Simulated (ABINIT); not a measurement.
The system is WO2.

```
W O
1.0
     4.86000    0.00000    0.00000
     0.00000    4.86000    0.00000
     0.00000    0.00000    2.77000
W O
2 4
Direct
  0.50000 0.50000 0.50000
  0.00000 0.00000 0.00000
  0.80000 0.20000 0.50000
  0.70000 0.70000 0.00000
  0.20000 0.80000 0.50000
  0.30000 0.30000 0.00000
```

* Program: ABINIT 10.8.3 (patched build)
* Task: single point
* Functional: PBE
* Potentials or basis: JTH PAW PBE v2.0
* Cutoff: 626 eV
* k mesh: 6 × 6 × 10
* Occupations: fermi-dirac, width 0.05 eV
* Spin: no spin polarisation

On this cell: pressure 21.5 GPa; largest force 3.790 eV/Å; band gap on the k mesh none (metal or under the smearing width).

The same run follows on a disturbed copy (atoms moved at random, drawn with an rms of 0.05 Å):

```
W O
1.0
     4.86000    0.00000    0.00000
     0.00000    4.86000    0.00000
     0.00000    0.00000    2.77000
W O
2 4
Direct
  0.50165 0.49954 0.49846
  0.99756 0.00456 0.00527
  0.79641 0.20534 0.51540
  0.69836 0.68615 0.01237
  0.20332 0.79652 0.48029
  0.29851 0.29568 0.99881
```

Q: What does the disturbed cell give?

A: The energy (extrapolated to zero smearing) moves by +11.9 meV/atom; pressure 21.8 GPa; largest force 5.395 eV/Å; band gap on the k mesh none (metal or under the smearing width).

Forces on the atoms (eV/Å):
```
W   -1.648 -0.840  0.743
W    0.766 -0.871 -0.413
O   -2.427  2.139 -0.619
O    3.650  3.892 -0.796
O    1.994 -2.056  0.992
O   -2.336 -2.264  0.094
```

Stress tensor (GPa, compression positive):
```
19.45  1.11  1.23
 1.11 18.96 -4.60
 1.23 -4.60 27.11
```

Caveats: the atomic spheres overlap; so large a pressure means that the cell lies far from this level's equilibrium, or that cutoff or potentials fall short (some runs); forces of over 1 eV/Å show positions far from the minimum, so gaps and moduli don't describe the material at rest (some runs).

Run times: of two timed runs behind this (PBE single point; inputs of 6 atoms), the shorter took 3.8 min of wall time and the longer 13 min, on one thread of Arm Neoverse V1. Launch command: `abinit run.abi > log 2>&1`. The hosts were shared with other jobs.
